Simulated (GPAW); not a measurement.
The system is SiO2 (Cristobalite).

```
Si O
1.0
     4.98200    0.00000    0.00000
     0.00000    4.98200    0.00000
     0.00000    0.00000    6.96300
Si O
4 8
Direct
  0.79897 0.20103 0.75000
  0.70103 0.70103 0.50000
  0.20103 0.79897 0.25000
  0.29897 0.29897 0.00000
  0.10347 0.23989 0.82187
  0.26011 0.60347 0.07187
  0.89653 0.76011 0.32187
  0.73989 0.39653 0.57187
  0.60347 0.26011 0.92813
  0.76011 0.89653 0.67813
  0.39653 0.73989 0.42813
  0.23989 0.10347 0.17813
```

Program: GPAW 26.7.0. Alike in all runs: no spin polarisation; cell as given; smearing fermi-dirac 0.05 eV.

Problem. Order these runs on this cell by their band gap on the k mesh, lowest first.
A. level PBE; potentials or basis GPAW PAW data sets (gpaw-data 1.2.1), pw; k mesh 3 × 3 × 2; cutoff (eV) 650; maxiter 120; convergence default; mesh quality coarse
B. level LDA; potentials or basis the program's PAW data sets (release 1.2.1) made for this functional, pw; k mesh 4 × 4 × 3; cutoff (eV) 800; maxiter 150; band path GXMGZRAZ,XR,MA; band points 80; mesh quality not flagged
C. level TB-mBJ; potentials or basis GPAW PAW data sets for LDA (gpaw-data 1.2.1), pw; k mesh 4 × 4 × 4; cutoff (eV) 800; maxiter 150; mesh quality not flagged

Solution. B (5.55 eV), A (5.79 eV), C (9.01 eV).

Caveats: some runs use coarse meshes; the cell was measured hot, at 340 K; an odd mesh through Γ misses points on the zone boundary, where band edges often lie (some runs); a model potential gives levels but no total energy (some runs).

Not every run made on this cell is shown here.

Wall times with 12 atoms in the input: PBE single point, 32 s on one thread of Intel Xeon at 2.3 GHz; LDA band structure, 13 min on one thread of Intel Xeon Platinum 8488C (Sapphire Rapids); TB-mBJ single point, 31 min on one thread of Arm Neoverse V2. This isn't a like-for-like benchmark. The hosts were shared with other jobs.
